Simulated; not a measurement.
# WS2: relaxation of cell and atoms with RPBE

Aim: the relaxation of cell and atoms of WS2 with RPBE.

Program: an electronic-structure code. These are calculated values, not measurements. Logs are shortened: lines on timing, memory, paths and dates and some standing lists are left out, and cuts for length are marked.

## Step 1: The structure

The cell holds a slab with vacuum, 12 atoms: a = 3.183 Å, b = 3.183 Å, c = 35.181 Å, α = 90.00°, β = 90.00°, γ = 120.00°.

## Step 2: Relaxation of cell and atoms, RPBE

input.yaml

```yaml
crystal:
  lattice:
    - [3.1831225544, 0.0, 0.0]
    - [-1.5915612772, 2.7566649955, 0.0]
    - [0.0, 0.0, 35.1805582101]
  atoms:
    - { symbol: W, position: [0.3333333333, 0.6666666667, 0.59231661] }
    - { symbol: W, position: [0.3333333333, 0.6666666667, 0.2234] }
    - { symbol: W, position: [0.6666666667, 0.3333333333, 0.7766] }
    - { symbol: W, position: [0.6666666667, 0.3333333333, 0.40768339] }
    - { symbol: S, position: [0.3333333333, 0.6666666667, 0.82114964] }
    - { symbol: S, position: [0.3333333333, 0.6666666667, 0.45202369] }
    - { symbol: S, position: [0.6666666667, 0.3333333333, 0.63662107] }
    - { symbol: S, position: [0.6666666667, 0.3333333333, 0.26774184] }
    - { symbol: S, position: [0.3333333333, 0.6666666667, 0.73225816] }
    - { symbol: S, position: [0.3333333333, 0.6666666667, 0.36337893] }
    - { symbol: S, position: [0.6666666667, 0.3333333333, 0.54797631] }
    - { symbol: S, position: [0.6666666667, 0.3333333333, 0.17885036] }
hamiltonian:
  xc: rpbe
  pseudopotentials: { kind: paw }
kpoints:
  mp_grid: { grid: [10, 10, 1] }
scf:
  occupations: { method: fermi_dirac, width: 0.05 }
output:
  forces: true
  stress: true
  eigenvalues: true
relax:
  f_tol: 0.01
  max_steps: 40
  cell: { stress_tol: 0.05 }
```

Potentials or basis: built-in PAW.

Launch:

```sh
> dft run input.yaml --threads 4 --pin off --max-ram 11264MiB --backend cpu --events-out ev --progress --plain --runs-dir out
```

Log:

```text
Warning: RAYON_NUM_THREADS=4 ignored (pool sized by the plan → 4); use --threads N
Engine: dft, aarch64-unknown-linux-gnu
Pseudopotentials: kind: paw
Pseudopotential: W, paw, valence charge 14, recommended cutoff 420 eV (normal), W.paw
Pseudopotential: S, paw, valence charge 6, recommended cutoff 420 eV (normal), S.paw
Functional definition: RPBE
  parameter kappa = 0.804
  parameter beta = 0.06672455060314922
  exchange = rpbe_x(kappa = kappa, mu = beta*pi^2/3)
  correlation = pbe_c(beta = beta)
Crystal: 12 atoms, lattice volume = 308.702 Å³
Basis set: ecut = 420 eV, 6081 PW (Γ), exchange–correlation on 48×48×480 points (8 copies of the dense FFT grid, shifted against one another)
Bands: 64, of which v1, the nominal top of the filled ones, is band 52 counted from 1 (51 counted from 0)
Symmetry: 12 space group operations
Space group: P-3m1 (ITA 164), of the structure as read, at distance tolerance 6.8e-5 Å
k-points: 14 of 100
Non-local potential: W, projectors of the file, l = 0: 3, l = 1: 2, l = 2: 2, l = 3: 1
Non-local potential: S, projectors of the file, l = 0: 2, l = 1: 2, l = 2: 2
PAW form: soft (Blöchl's): semilocal exchange-correlation on the pseudo side does not see the compensation charge
PAW frozen core: W, regenerated for the run's functional, and the local potential with it (the file was generated under x = pbe(κ = 0.804, μ = 0.2195149727645171), c = pbe(β = 0.06672455060314922))
PAW frozen core: S, regenerated for the run's functional, and the local potential with it (the file was generated under x = pbe(κ = 0.804, μ = 0.2195149727645171), c = pbe(β = 0.06672455060314922))
PAW one-centre angular grid: W, 590 points (default); XC on 64 Gauss nodes
PAW one-centre angular grid: S, 110 points (default); XC on 64 Gauss nodes
Initial density: superposition of atomic densities (neutral atoms: chi_scale 0, normalization atom), corrected by the library's trained network
Initial wavefunctions: pseudopotential atomic-orbital guess
Functional: x = rpbe, c = pbe(β = 0.06672455060314922)
[... 529 lines left out ...]
  atom  10  S     -0.00000000     0.00000000     0.00116079
  atom  11  S      0.00000000    -0.00000000     0.00073814
  atom  12  S      0.00000000    -0.00000000     0.00346483
  max |Σ_I F_I| component: 1.39e-17 eV/Å
--- Stress (GPa, compression-positive) ---
       -0.000046       0.000000      -0.000000
        0.000000      -0.000046       0.000000
       -0.000000       0.000000      -0.018007
  P = ⅓ Tr σ = -0.0060 GPa (-0.060 kbar)
--- Band table (eV; the first three rows and the last of 14) ---
  k-point 0: bands = ["-67.4979", "-67.4979", "-67.4979", "-67.4979", "-31.7437", "-31.7437", "-31.7437", "-31.7437", "-31.6206", "-31.6206", "-31.6206", "-31.6206", "-31.6205", "-31.6205", "-31.6205", "-31.6205", "-8.1021", "-8.1008", "-8.1004", "-8.0992", "-6.5124", "-6.5095", "-6.5091", "-6.5061", "0.2963", "0.3168", "0.3190", "0.3399", "3.7012", "3.7012", "3.7012", "3.7012", "3.7023", "3.7023", "3.7023", "3.7023", "4.3936", "4.4912", "4.4990", "4.6055", "4.8970", "4.8970", "4.8972", "4.8972", "4.8979", "4.8979", "4.8980", "4.8980", "6.4590", "6.5537", "6.5590", "6.6438", "9.3515", "9.3515", "9.3515", "9.3515", "9.3516", "9.3516", "9.3516", "9.3516", "9.4920", "9.4920", "9.4928", "9.4928"]
  k-point 1: bands = ["-67.4965", "-67.4965", "-67.4965", "-67.4965", "-31.7385", "-31.7385", "-31.7385", "-31.7385", "-31.6498", "-31.6498", "-31.6498", "-31.6498", "-31.6274", "-31.6274", "-31.6274", "-31.6274", "-7.9454", "-7.9441", "-7.9437", "-7.9425", "-6.4545", "-6.4518", "-6.4514", "-6.4486", "0.4846", "0.5051", "0.5073", "0.5282", "3.2954", "3.2955", "3.2964", "3.2966", "3.8535", "3.8536", "3.8546", "3.8547", "3.9128", "3.9605", "3.9643", "4.0105", "4.6556", "4.6558", "4.6565", "4.6567", "5.1015", "5.1438", "5.1472", "5.1989", "6.3837", "6.4532", "6.4572", "6.5177", "9.1081", "9.1533", "9.1546", "9.2197", "9.2286", "9.2547", "9.2555", "9.2616", "9.3575", "9.3586", "9.3588", "9.3600"]
  k-point 2: bands = ["-67.4929", "-67.4929", "-67.4928", "-67.4928", "-31.7258", "-31.7258", "-31.7257", "-31.7257", "-31.7248", "-31.7248", "-31.7247", "-31.7247", "-31.6453", "-31.6453", "-31.6452", "-31.6452", "-7.5103", "-7.5091", "-7.5087", "-7.5075", "-6.2946", "-6.2923", "-6.2920", "-6.2896", "0.9576", "0.9770", "0.9790", "0.9988", "2.4416", "2.4427", "2.4431", "2.4442", "3.1532", "3.1756", "3.1776", "3.1990", "4.1373", "4.1376", "4.1382", "4.1385", "4.2560", "4.2561", "4.2570", "4.2572", "5.0121", "5.0565", "5.0600", "5.1086", "6.0060", "6.0277", "6.0290", "6.0474", "8.7326", "8.8269", "8.8310", "8.9429", "9.1055", "9.1069", "9.1071", "9.1086", "9.3470", "9.4087", "9.4108", "9.4540"]
  k-point 13: bands = ["-67.4817", "-67.4817", "-67.4817", "-67.4817", "-31.8582", "-31.8582", "-31.8581", "-31.8581", "-31.7945", "-31.7945", "-31.7944", "-31.7944", "-31.6828", "-31.6828", "-31.6828", "-31.6828", "-5.8388", "-5.8385", "-5.8380", "-5.8378", "-5.6664", "-5.6662", "-5.6659", "-5.6656", "0.9910", "0.9921", "0.9925", "0.9935", "1.1235", "1.1243", "1.1246", "1.1253", "2.3304", "2.3306", "2.3310", "2.3313", "2.7317", "2.7356", "2.7361", "2.7402", "3.2735", "3.2792", "3.2798", "3.2851", "4.2850", "4.2864", "4.2866", "4.2883", "6.3897", "6.3925", "6.3928", "6.3957", "8.4741", "8.4753", "8.4755", "8.4766", "9.9078", "9.9429", "9.9460", "9.9838", "10.2905", "10.3134", "10.3149", "10.3357"]
--- Relaxed structure (28 steps of the walk, 25 accepted, 1 SCFs on fresh bases) ---
  F+E_penalty+E_count = -48844.29593776 eV   max|allowed force component| = 4.523e-3 eV/Å   (the final SCF, on the basis selected at the relaxed cell)
  cell:  # Å, volume = 294.3887 Å³
    - [3.210386338624506, -5.466688456476111e-32, 5.865805091572817e-32]
    - [-1.605193169312253, 2.780276125211333, 3.958668734507172e-31]
    - [1.1161478610973248e-31, 5.2452265951447946e-30, 32.981920140616005]
  atoms:
    - { symbol: W, position: [0.3333333333333333, 0.6666666666666666, 0.6252919497314386] }
    - { symbol: W, position: [0.3333333333333333, 0.6666666666666666, 0.12568235187970553] }
    - { symbol: W, position: [0.6666666666666666, 0.3333333333333333, 0.8743176481202946] }
    - { symbol: W, position: [0.6666666666666666, 0.3333333333333333, 0.3747080502685612] }
    - { symbol: S, position: [0.3333333333333333, 0.6666666666666666, 0.9220069067926833] }
    - { symbol: S, position: [0.3333333333333333, 0.6666666666666666, 0.4223928017886705] }
    - { symbol: S, position: [0.6666666666666666, 0.3333333333333333, 0.6729768145222698] }
    - { symbol: S, position: [0.6666666666666666, 0.3333333333333333, 0.17337266290826284] }
    - { symbol: S, position: [0.3333333333333333, 0.6666666666666666, 0.8266273370917373] }
    - { symbol: S, position: [0.3333333333333333, 0.6666666666666666, 0.3270231854777302] }
    - { symbol: S, position: [0.6666666666666666, 0.3333333333333333, 0.5776071982113292] }
    - { symbol: S, position: [0.6666666666666666, 0.3333333333333333, 0.0779930932073165] }
```

It took 3.1 min on 4 threads of Arm Neoverse V2, shared host; peak memory 0.9 GiB.

Results:

```
Free energy                            : -48844.2959 eV
Relaxed volume                         : 24.53 Å³/atom
Relaxed cell                           : a = 3.210 Å, b = 3.210 Å, c = 32.982 Å, α = 90.00°, β = 90.00°, γ = 120.00°
Space group after relaxing (to 0.05 Å) : P-3m1 (No. 164)
Energy gained by relaxing              : 24.1 meV/atom
Ionic steps                            : 26
Largest force after relaxing           : 0.005 eV/Å
Band gap on the k mesh                 : 1.83 eV, indirect (least direct gap 2.08 eV)
```

Forces in eV/Å, atoms in the order of the input:
```
W    0.000  0.000  0.000
W    0.000  0.000  0.000
W    0.000  0.000  0.000
W    0.000  0.000  0.000
S    0.000  0.000 -0.003
S    0.000  0.000 -0.001
S    0.000  0.000 -0.001
S    0.000  0.000 -0.005
S    0.000  0.000  0.005
S    0.000  0.000  0.001
S    0.000  0.000  0.001
S    0.000  0.000  0.003
```

Step by step:
| step | energy change (eV) | largest force (eV/Å) | volume (Å³) |
| --- | --- | --- | --- |
| 1 | 0.0000 | 0.3333 | 308.70 |
| 2 | -0.1363 | 0.1382 | 334.70 |
| 3 | -0.2279 | 0.0359 | 336.40 |
| 4 | -0.2587 | 0.0140 | 343.22 |
| 5 | -0.2690 | 0.0335 | 350.38 |
| 6 | -0.2709 | 0.0319 | 354.27 |
| 7 | -0.2715 | 0.0132 | 355.35 |
| 8 | -0.2724 | 0.0110 | 355.63 |
| 9 | -0.2741 | 0.0250 | 354.61 |
| 10 | -0.2763 | 0.0260 | 351.64 |
| 11 | -0.2783 | 0.0163 | 347.45 |
| 12 | -0.2803 | 0.0035 | 340.95 |
| 13 | -0.2817 | 0.0251 | 336.88 |
| 14 | -0.2826 | 0.0097 | 333.35 |
| 15 | -0.2834 | 0.0174 | 328.63 |
| 16 | -0.2841 | 0.0062 | 324.67 |
| 17 | -0.2849 | 0.0169 | 319.97 |
| 18 | -0.2852 | 0.0102 | 317.78 |
| 19 | -0.2860 | 0.0121 | 313.27 |
| 20 | -0.2868 | 0.0130 | 308.95 |
| 21 | -0.2878 | 0.0194 | 304.64 |
| 22 | -0.2891 | 0.0233 | 300.45 |
| 23 | -0.2906 | 0.0301 | 296.36 |
| 24 | -0.2912 | 0.0084 | 294.53 |
| 25 | -0.2912 | 0.0046 | 294.39 |
| 26 | -0.2896 | 0.0045 | 294.39 |

Final structure:
```
CELL_PARAMETERS angstrom
3.21039 0.00000 0.00000
-1.60519 2.78028 0.00000
0.00000 0.00000 32.98192
ATOMIC_POSITIONS crystal
W 0.33333 0.66667 0.62529
W 0.33333 0.66667 0.12568
W 0.66667 0.33333 0.87432
W 0.66667 0.33333 0.37471
S 0.33333 0.66667 0.92201
S 0.33333 0.66667 0.42239
S 0.66667 0.33333 0.67298
S 0.66667 0.33333 0.17337
S 0.33333 0.66667 0.82663
S 0.33333 0.66667 0.32702
S 0.66667 0.33333 0.57761
S 0.66667 0.33333 0.07799
```

Levels at points of the mesh, in eV from the valence-band top:
| k point | band 49 | band 50 | band 51 | band 52 | band 53 | band 54 | band 55 | band 56 |
| --- | --- | --- | --- | --- | --- | --- | --- | --- |
| (0.00, 0.00, 0.00) | -0.18 | -0.09 | -0.08 | 0.00 | 2.71 | 2.71 | 2.71 | 2.71 |
| (0.00, -0.50, 0.00) | -1.01 | -1.01 | -1.01 | -1.01 | 2.64 | 2.64 | 2.64 | 2.64 |

Caveat: the plane-wave basis is chosen anew once the cell has moved, so the energies of steps on either side of that aren't comparable; spin-orbit coupling is left out, which moves the levels of the heavy elements; the PAW data sets come from PBE, with cores solved anew for the run's functional, which leaves a small shift of forces and pressure.
